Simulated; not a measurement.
Ideal shear of a crystal plane in Ga2AsP

Theory: DFT PBEsol, scalar-relativistic, plane waves, PAW. The runs took a 420 eV cutoff, a Γ-centred 7×4×3 mesh and Gaussian smearing (0.05 eV). No spin polarisation. Energies are free energies at this smearing, counted from the undisturbed cell; pressure is positive in compression.

The undisturbed cell (as given, not relaxed at this level; it stands at -0.4 GPa, and it needn't be the usual structure):

```xyz
12
Lattice="1.9651 -3.4037 0.0000 1.9651 -1.1346 -6.4173 9.8255 3.4037 0.0000" Properties=species:S:1:pos:R:3 pbc="T T T"
Ga    2.9030   -0.3559   -0.0471
Ga    6.8332   -0.3559   -0.0471
Ga   10.7634   -0.3559   -0.0471
Ga    2.9030   -2.6250   -3.1607
Ga    4.8681    0.7787   -3.1607
Ga    8.7983    0.7787   -3.1607
P     2.9030   -2.6250   -0.8018
P     4.8681    0.7787   -0.8018
P     8.7983    0.7787   -0.8018
As   10.7634    1.9133   -4.0121
As    4.8681   -1.4904   -4.0121
As    8.7983   -1.4904   -4.0121
```

The cut lies on the cell's a–b face, a (0 1 -1) plane (indices in the standard cell, whose axes needn't be the Cartesian ones shown) of area 25.61 Å², between layers 1.27 Å apart. Vector c is tilted by f times 1·a + 0·b (length 3.930 Å) with the atoms' Cartesian places fixed: one unrelaxed fault a cell. The traction is dγ/du, the slope of γ against the slip u in Å. Some rows repeat others by symmetry and weren't run.

| f | γ (mJ/m²) | traction (GPa) |
| --- | --- | --- |
| 0.0000 | 0 | 0.0 |
| 0.1000 | 488 | 26.1 |
| 0.2000 | 2212 | 64.1 |
| 0.3000 | 5673 | 111.0 |
| 0.4000 | 10313 | 109.1 |
| 0.5000 | 12745 | 0.0 |
| 0.6000 | 10313 | -109.1 |
| 0.7000 | 5673 | -111.0 |
| 0.8000 | 2212 | -64.1 |
| 0.9000 | 488 | -26.1 |

Question: Read off the first barrier and the stress needed to climb it, and compare with Frenkel's sinusoid.

Answer: The first sampled maximum lies at f = 0.500, a slip of 1.97 Å, with γ ≈ 12745 mJ/m², which stands in for the unstable fault energy γ_us, and the steepest sampled slope before it is 111.0 GPa. A sinusoid γ = γ_us sin²(πu/λ) with its maximum there has λ = 3.93 Å and a largest slope πγ_us/λ = 101.9 GPa (1 mJ/m² per Å = 0.01 GPa). The stand-in is too high: the stress and forces give a traction of 222.3 GPa across the line at this point, so it is no saddle, and slip that bends off the line crosses lower.

Question: Is there a metastable fault on this line?

Answer: Apart from points where γ returns to about zero, no local minimum shows among the samples, so at this sampling the line offers no fault for a dislocation to split on; a fault can still lie off the line.

The cut is rigid; relaxing the faces lowers these energies and usually the stresses.

The gap closes along the scan, which can put kinks into the curve.

Cost: 6 runs of about 13 core-minutes in all, on Arm Neoverse V2 (shared hosts).